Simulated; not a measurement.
ScGa3:

```xyz
4
Lattice="4.0950 0.0000 0.0000 0.0000 4.0950 0.0000 0.0000 0.0000 4.0950" Properties=species:S:1:pos:R:3 pbc="T T T"
Ga    2.0475    2.0475    0.0000
Ga    2.0475    0.0000    2.0475
Ga    0.0000    2.0475    2.0475
Sc    0.0000    0.0000    0.0000
```

| Property | Result |
| --- | --- |
| Program | unnamed code |
| Task | relaxation of cell and atoms |
| Functional | PBEsol |
| Dispersion | D3(BJ) |
| Potentials or basis | built-in PAW |
| Cutoff | 420 eV (not typed: the program's choice for these potentials) |
| k mesh | 7 × 7 × 7 |
| Occupations | fermi-dirac, width 0.05 eV |
| Spin | no spin polarisation |

At the start: volume 17.17 Å³/atom.

Q: Where does the relaxation end?

A: It ends after 6 steps and the volume is 15.78 Å³/atom (-8.1 %); space group Pm-3m (No. 221, to 0.05 Å).

The path:
| step | energy change (eV) | largest force (eV/Å) | volume (Å³) |
| --- | --- | --- | --- |
| 1 | 0.0000 | 0.0000 | 68.67 |
| 2 | -0.0898 | 0.0000 | 60.58 |
| 3 | -0.1201 | 0.0000 | 63.61 |
| 4 | -0.1213 | 0.0000 | 63.15 |
| 5 | -0.1214 | 0.0000 | 63.11 |
| 6 | -0.1198 | 0.0000 | 63.11 |

Final structure:
```yaml
crystal:
  lattice:
    - [3.98145, 0.00000, 0.00000]
    - [0.00000, 3.98145, 0.00000]
    - [0.00000, 0.00000, 3.98145]
  atoms:
    - { symbol: Ga, position: [0.50000, 0.50000, 0.00000] }
    - { symbol: Ga, position: [0.50000, 0.00000, 0.50000] }
    - { symbol: Ga, position: [0.00000, 0.50000, 0.50000] }
    - { symbol: Sc, position: [0.00000, 0.00000, 0.00000] }
```

Caveat: the plane-wave basis is chosen anew once the cell has moved, so the energies of steps on either side of that aren't comparable; pairwise dispersion overbinds metals, which lowers pressure and volume; the PAW data sets come from PBE, with cores solved anew for the run's functional, which leaves a small shift of forces and pressure.

Cost: the PBEsol+D3(BJ) cell relaxation behind this (4 atoms in its input) took 2.9 s on 2 threads of AMD EPYC 9R45 (Zen 5), with a peak memory of 0.46 GiB. Launch command: `dft run input.yaml --threads 2 --pin off --max-ram 5632MiB --backend cpu --events-out ev --progress --plain --runs-dir out`. The host was shared, and the program was a development build.
